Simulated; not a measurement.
**NiH (Fm-3m): electronic heat capacity and spin susceptibility from the density of states**

Computed with an electronic-structure code, DFT r2SCAN, scalar-relativistic, plane waves, PAW.

Settings: cutoff 500 eV, Γ-centred mesh 20×20×20 on the computed 2-atom cell, Gaussian smearing of 0.10 eV; no spin polarisation.

Relaxed cell: Fm-3m, a = 3.679 Å, b = 3.679 Å, c = 3.679 Å, α = 90.00°, β = 90.00°, γ = 90.00°, 2 atoms in the primitive cell. Whether it is the stable form of this composition wasn't checked.

The density of states at the Fermi level is 0.732 states/eV in the cell of 2 atoms (1 formula unit; both spins, tetrahedra on a 30×30×30 mesh).

Problem. What Sommerfeld coefficient and Pauli susceptibility does this give?

Solution. Per formula unit N(E_F) = 0.732 states/eV. γ = (π²/3) k_B² N(E_F) N_A = 2.357 mJ/(mol K²) per state/eV, so γ = 1.7 mJ/(mol K²), a mole of formula units. χ_P = μ_B² N(E_F) N_A = 3.23×10⁻⁵ emu/mol per state/eV gives 2.4×10⁻⁵ emu/mol. This is the bare band result: a measured γ of the same phase is as a rule larger by a factor 1 + λ from phonons and spin fluctuations, the spin part of χ is larger by the Stoner factor, and a measured χ also holds orbital and core terms. N(E_F) at one energy is sensitive to the mesh where the density of states has sharp peaks.

A ferromagnetic start lost its moments in a first run, so spin was left out; other magnetic orders weren't tried.

Cost: 1 run of about 0.5 core-minutes, on Arm Neoverse V1 (shared hosts).